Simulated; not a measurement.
Runs of the program on BaF2 (Frankdicksonite). The structure is cubic, space group Fm-3m (No. 225). The conventional cell has a = 6.200 Å, b = 6.200 Å, c = 6.200 Å, α = 90.00°, β = 90.00°, γ = 90.00°. Ba (site symmetry m-3m) is surrounded by 8 F at 2.68 Å. F (site symmetry -43m) is surrounded by 4 Ba at 2.68 Å.

```csv
task,level,cell,smearing,points for each segment of the path,gap on the mesh (eV),pressure (GPa),relaxed volume (Å³/atom)
single point,PBE,as given,gaussian 0.03 eV,-,6.83,1.3,-
relaxation of cell and atoms,revPBE+D4,relaxed,fermi-dirac 0.05 eV,-,(b),0.0,20.53
single point,PBE,as given,gaussian 0.011 eV,-,6.83,1.3,-
relaxation of cell and atoms,BLYP+D3(BJ),relaxed,fermi-dirac 0.05 eV,-,6.84,0.0,20.11
relaxation of cell and atoms,BLYP+D4,relaxed,fermi-dirac 0.05 eV,-,(a),0.0,(c)
relaxation of cell and atoms,RPBE+D4,relaxed,fermi-dirac 0.05 eV,-,6.93,0.0,20.75
relaxation of cell and atoms,RPBE+D3(BJ),relaxed,fermi-dirac 0.05 eV,-,7.62,0.0,17.90
band structure,PBE,as given,fermi-dirac 0.05 eV,14,6.83,1.3,-
```

Alike in all rows: potentials or basis built-in PAW; no spin polarisation; k mesh 8 × 8 × 8; cutoff (eV) 420.

Q: Estimate the missing entries.

A: (a) 6.78; (b) 6.97; (c) 20.38.

Caveats: spin-orbit coupling is left out, which moves the levels of the heavy elements; the plane-wave basis is chosen anew once the cell has moved, so the energies of steps on either side of that aren't comparable (some runs); the PAW data sets come from PBE, with cores solved anew for the run's functional, which leaves a small shift of forces and pressure (some runs).

A k mesh can miss the band edges, and the runs leave out spin-orbit coupling on Ba.

Wall times with 3 atoms in the input: PBE single point (2 runs), 0.88 to 1.4 s each; PBE band structure, 2.5 s; BLYP+D3(BJ) cell relaxation, 5.6 s; BLYP+D4 cell relaxation, 6.2 s; RPBE+D3(BJ) cell relaxation, 6.8 s; revPBE+D4 cell relaxation, 6.8 s; RPBE+D4 cell relaxation, 7 s. They ran on 2 threads of Arm Neoverse V1 or Arm Neoverse V2. The times give a sense of scale, and aren't a controlled comparison. The hosts were shared, so the times are rough. The program was a development build.
